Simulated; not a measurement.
## Pd: equation of state with r2SCAN

Pd:

```xyz
1
Lattice="-1.5723 1.5723 1.5723 1.5723 -1.5723 1.5723 1.5723 1.5723 -1.5723" Properties=species:S:1:pos:R:3 pbc="T T T"
Pd    0.0000    0.0000    0.0000
```

This isn't the form of Pd at room conditions, which is fcc.

```
Program             : unnamed code
Task                : equation of state
Functional          : r2SCAN
Potentials or basis : all-electron LAPW, scalar-relativistic
Basis error allowed : 0.001 eV/atom
k mesh              : 12 × 12 × 12
Occupations         : fermi-dirac, width 0.05 eV
Spin                : no spin polarisation
```

- Equilibrium volume: 15.03 Å³/atom
- Bulk modulus: 181 GPa
- Pressure derivative of the bulk modulus: 5.6

Energy against volume, from the lowest point:
| volume (Å³/atom) | energy (meV/atom) |
| --- | --- |
| 14.614 | 6.45 |
| 14.925 | 0.00 |
| 15.236 | 1.15 |
| 15.547 | 8.91 |
| 15.858 | 22.48 |
| 16.169 | 41.09 |
| 16.480 | 64.07 |

All runs of the series together: 58 s on 1 thread of Arm Neoverse V2, with other jobs on the host.
